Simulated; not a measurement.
# LaCuSO: the cost of one run

All numbers below are computed with an electronic-structure code (DFT, r2SCAN, with U = 3.34 eV and J = 0.83 eV on Cu d, no spin polarisation, plane waves, PAW).

## (1) The cell

It takes space group P4/nmm (No. 129, tetragonal). Conventional cell: a = 3.969 Å, b = 3.969 Å, c = 8.459 Å, α = 90.00°, β = 90.00°, γ = 90.00°. O (site symmetry -4m2) has 4 La at 2.35 Å as nearest neighbours. S (site symmetry 4mm) is surrounded by 4 Cu at 2.41 Å. La (site symmetry 4mm) is surrounded by 4 O at 2.35 Å. Around Cu (site symmetry -4m2) lie 4 S at 2.41 Å.

Coordinates:

```
O S La Cu
1.0
     3.96871    0.00000    0.00000
     0.00000    3.96871    0.00000
     0.00000    0.00000    8.45873
O S La Cu
2 2 2 2
Direct
  0.25000 0.75000 0.00000
  0.75000 0.25000 0.00000
  0.25000 0.25000 0.66100
  0.75000 0.75000 0.33900
  0.25000 0.25000 0.14780
  0.75000 0.75000 0.85220
  0.25000 0.75000 0.50000
  0.75000 0.25000 0.50000
```

The run starts from a saved solution of this cell (checkpoint.read), perhaps found on another mesh.

## (2) The run

input.yaml

```yaml
crystal:
  lattice:
    - [3.96870784, 0.0, 0.0]
    - [0.0, 3.96870784, 0.0]
    - [0.0, 0.0, 8.45872786]
  atoms:
    - { symbol: O, position: [0.25, 0.75, 0.0] }
    - { symbol: O, position: [0.75, 0.25, 0.0] }
    - { symbol: S, position: [0.25, 0.25, 0.661] }
    - { symbol: S, position: [0.75, 0.75, 0.339] }
    - { symbol: La, position: [0.25, 0.25, 0.1478] }
    - { symbol: La, position: [0.75, 0.75, 0.8522] }
    - { symbol: Cu, position: [0.25, 0.75, 0.5] }
    - { symbol: Cu, position: [0.75, 0.25, 0.5] }
  symmetry: { tolerance: 0.0003 }
kpoints:
  mp_grid: { grid: [7, 7, 3], shift: [0, 0, 0] }
  band_path:
    path:
      - [0.0, 0.0, 0.0]
      - [0.0, 0.5, 0.0]
      - [0.5, 0.5, 0.0]
      - [0.0, 0.0, 0.0]
      - [0.0, 0.0, 0.5]
      - [0.0, 0.5, 0.5]
      - [0.5, 0.5, 0.5]
      - [0.0, 0.0, 0.5]
      - [0.0, 0.5, 0.0]
      - [0.0, 0.5, 0.5]
      - [0.5, 0.5, 0.0]
    npoints: 6
magnetization:
  spin_polarized: false
scf:
  occupations: { method: fermi_dirac }
  lower_state_search: "off"
  max_iter: 200
hamiltonian:
  pseudopotentials: { kind: paw }
  xc: r2scan
  hubbard:
    projectors: all-electron-ortho-atomic
    sites: [{ species: Cu, l: d, u: 3.34, j: 0.83 }]
basis:
  ecutwfc: 500
  fft_grid_basis: typed
output:
  forces: true
  stress: true
  eigenvalues: true
  bader: true
  populations: true
  elf: true
  write_potential: true
  volumetric_format: npy
  dos:
    e_range: [-12, 8]
    de: 0.05
    projected: { site_lists: { Cu: [Cu], La: [La], O: [O], S: [S] } }
checkpoint:
  read: saved_state
```

**Question.** How long does this run take on 1 thread of an Arm CPU, shared host, and how much memory does it need?

About 90 s, with a peak of 1 GiB.
